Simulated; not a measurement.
SrLa₂S₄ (I-42d) from a database structure at its r2SCAN geometry, run at 2 levels of theory. Calculated for a static, non-magnetic cell.

The PBE+SOC input:
```yaml
crystal:
  lattice:
    - [-4.4136178094, 4.4136178094, 4.3949657076]
    - [4.4136178094, -4.4136178094, 4.3949657076]
    - [4.4136178094, 4.4136178094, -4.3949657076]
  atoms:
    - { symbol: Sr, position: [0.5, 0.5, 0.0] }
    - { symbol: Sr, position: [0.25, 0.75, 0.5] }
    - { symbol: La, position: [0.0044698569, 0.625, 0.8794698569] }
    - { symbol: La, position: [0.875, 0.9955301431, 0.6205301431] }
    - { symbol: La, position: [0.7455301431, 0.125, 0.1205301431] }
    - { symbol: La, position: [0.375, 0.2544698569, 0.3794698569] }
    - { symbol: S, position: [0.1182769584, 0.3675434194, 0.1002796192] }
    - { symbol: S, position: [0.7679973392, 0.5172638002, 0.3997203808] }
    - { symbol: S, position: [0.6324565806, 0.7327361998, 0.750733539] }
    - { symbol: S, position: [0.4827361998, 0.8824565806, 0.250733539] }
    - { symbol: S, position: [0.2672638002, 0.0179973392, 0.8997203808] }
    - { symbol: S, position: [0.9820026608, 0.8817230416, 0.249266461] }
    - { symbol: S, position: [0.6317230416, 0.2320026608, 0.749266461] }
    - { symbol: S, position: [0.1175434194, 0.3682769584, 0.6002796192] }
kpoints:
  mp_grid: { grid: [4, 4, 4] }
  band_path:
    path:
      - [0.0, 0.0, 0.0]
      - [0.0, 0.0, 0.5]
      - [-0.5, 0.5, 0.5]
      - [0.4978914475, 0.4978914475, -0.4978914475]
      - [-0.4978914475, 0.5021085525, 0.4978914475]
      - [0.25, 0.25, 0.25]
      - [0.0, 0.5, 0.0]
    npoints: 1
hamiltonian:
  xc: pbe
scf:
  occupations: { method: fixed }
  n_extra_bands: 14
magnetization:
  noncollinear: true
  spin_orbit: true
output:
  forces: true
  stress: true
  eigenvalues: true
```

Main results, then, where recorded, the levels near the gap in eV from the Fermi energy (columns number the bands from 0), one row a point of the path (Γ, X, M, Z, Z₀, P, N):
```
Crystal: 14 atoms, lattice volume = 342.456 Å³
Symmetry: 8 space group operations + 8 with time reversal
Magnetic group: BNS 122.334 (UNI 994)
```
```
Basis set: ecut = 420 eV, 6683 PW (Γ)
k-points: 13 of 64 (time reversal used)
SCF 1 converged in 8 iterations: F = -39358.619304 eV  dr2 = 6.43e-8
Free energy (F): -39358.619304 eV
Fermi energy:    8.380790 eV
--- Forces (eV/Å), atoms counted from 1 ---
  atom   1  Sr      0.00000      0.00000      0.00000
  atom   2  Sr      0.00000      0.00000      0.00000
  atom   3  La      0.00000    -0.00434      0.00000
  atom   4  La      0.00434      0.00000      0.00000
  atom   5  La      0.00000      0.00434      0.00000
  atom   6  La    -0.00434      0.00000      0.00000
  atom   7  S     -0.02103    -0.01463    -0.01022
  atom   8  S       0.01463      0.02103    -0.01022
  atom   9  S     -0.01463      0.02103      0.01022
  atom  10  S       0.02103    -0.01463      0.01022
  atom  11  S       0.02103      0.01463    -0.01022
  atom  12  S       0.01463    -0.02103      0.01022
  atom  13  S     -0.02103      0.01463      0.01022
  atom  14  S     -0.01463    -0.02103    -0.01022
--- Stress (GPa, compression-positive) ---
       -0.027692       0.000000       0.000000
        0.000000      -0.027692       0.000000
        0.000000       0.000000      -0.002246
  P = ⅓ Tr σ = -0.0192 GPa (-0.192 kbar)
```

PBE+SOC gives a direct gap of 2.20 eV at Γ.

PBE0. Against the first input these blocks differ (the band path and keys that only write files left aside):
```yaml
kpoints:
  mp_grid: { grid: [2, 2, 2] }
hamiltonian:
  xc: pbe0
scf:
  occupations: { method: fixed }
  n_extra_bands: 7
```
(magnetization left out)

```
Basis set: ecut = 420 eV, 6683 PW (Γ)
k-points: 4 of 8
SCF 1 stopped early in 4 iterations: F = -39336.031552 eV  dr2 = 2.07e-4
Exchange kernel: α = 0.2500, full range, Wigner–Seitz truncation, v(0) = 6788.7992 eV·Å³, q-mesh 2×2×2
SCF 2 stopped early in 7 iterations: F = -39362.226403 eV  dr2 = 2.39e-5
hybrid outer 1: dexx = +1.227e-1 eV, tail = 3.45e-4 eV
SCF 3 converged in 6 iterations: F = -39362.225603 eV  dr2 = 3.08e-9
hybrid outer 2: dexx = +1.298e-5 eV, tail = 2.61e-7 eV, Δε = 2.27e-3 eV, ΔF = 8.15e-3 eV/Å
SCF 4 converged in 2 iterations: F = -39362.225605 eV  dr2 = 1.24e-9
hybrid outer 3: dexx = +5.556e-9 eV, tail = 2.72e-9 eV, Δε = 3.81e-5 eV, ΔF = 1.30e-4 eV/Å
Free energy (F): -39362.225605 eV
Fermi energy:    7.441660 eV
--- Forces (eV/Å), atoms counted from 1 ---
  atom   1  Sr      0.00000      0.00000      0.00000
  atom   2  Sr      0.00000      0.00000      0.00000
  atom   3  La      0.00000    -0.01224      0.00000
  atom   4  La      0.01224      0.00000      0.00000
  atom   5  La      0.00000      0.01224      0.00000
  atom   6  La    -0.01224      0.00000      0.00000
  atom   7  S     -0.00709    -0.01494    -0.03117
  atom   8  S       0.01494      0.00709    -0.03117
  atom   9  S     -0.01494      0.00709      0.03117
  atom  10  S       0.00709    -0.01494      0.03117
  atom  11  S       0.00709      0.01494    -0.03117
  atom  12  S       0.01494    -0.00709      0.03117
  atom  13  S     -0.00709      0.01494      0.03117
  atom  14  S     -0.01494    -0.00709    -0.03117
--- Stress (GPa, compression-positive) ---
       -0.729934       0.000000       0.000000
        0.000000      -0.729934       0.000000
        0.000000       0.000000      -0.679195
  P = ⅓ Tr σ = -0.7130 GPa (-7.130 kbar)
```
```tsv
band_51	band_52	band_53	band_54	band_55	band_56	band_57	band_58
-0.584	-0.553	-0.196	0.000	0.000	3.832	3.948	4.107
-0.973	-0.887	-0.887	-0.347	-0.347	4.181	4.181	4.747
-1.023	-0.254	-0.254	-0.056	-0.056	4.827	4.827	4.919
-1.023	-0.254	-0.254	-0.057	-0.057	4.822	4.833	4.919
-1.023	-0.254	-0.254	-0.057	-0.057	4.822	4.833	4.919
-0.961	-0.906	-0.906	-0.584	-0.584	4.588	4.588	4.809
-0.883	-0.780	-0.762	-0.372	-0.161	4.363	4.404	4.699
```

The PBE0 gap is direct at Γ: 3.83 eV. The mean pressure at these positions is -0.7 GPa, compression counted positive. (The program warns that its thresholds are loose for a hybrid's stress.)

The hybrids run on coarser meshes, which limits their stresses and small splittings of levels.

Totals of different functionals, or with and without spin-orbit coupling, can't be compared.

Only the levels marked +SOC include spin-orbit coupling.

The meshes of the hybrids are coarse, so their gaps aren't converged to the digits shown.

Time and hardware: 5 timed runs behind this (inputs of 14 atoms) took 24 to 69 s of wall time each (median 60 s), on one NVIDIA H100 GPU, with 2 threads of AMD EPYC 7R13 (Zen 3). Among them: PBE band structure, 46 s; PBE0 single point, 60 s; r2SCAN relaxation, 65 s; PBE relaxation, 69 s. Each time covers all that its run computed. The hosts were shared, so the times are rough. The program was a development build.
